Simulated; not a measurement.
**TaRu: the effect of functional**

TaRu:

```
Ta Ru
1.0
     3.07322    0.00000    0.00000
     0.00000    3.07322    0.00000
     0.00000    0.00000    3.41144
Ta Ru
1 1
Direct
  0.50000 0.50000 0.50000
  0.00000 0.00000 0.00000
```

The cell isn't the ideal one: volume scaled by 1.02.

Alike in all runs:

```yaml
Program: an electronic-structure code
Task: single point
Potentials_or_basis: all-electron LAPW, scalar-relativistic
Cutoff: 270 eV (chosen from the basis error)
Basis_error_allowed: 0.001 eV/atom
k_mesh: 9 × 9 × 8
Occupations: fermi-dirac, width 0.05 eV
Spin: no spin polarisation
```

```tsv
functional	pressure (GPa)
LDA	-14.9
PBEsol	-9.7
r2SCAN	?
```

Question: What does the run with functional r2SCAN give?

Answer: Pressure -6.1 GPa.

Runs at the PBE level aren't shown here.

Timing: 3 timed runs behind this (inputs of 2 atoms) needed 36 to 42 s of wall time each, on one thread of AMD EPYC 7R43 (Zen 3). The hosts were shared, and the program was a development build.
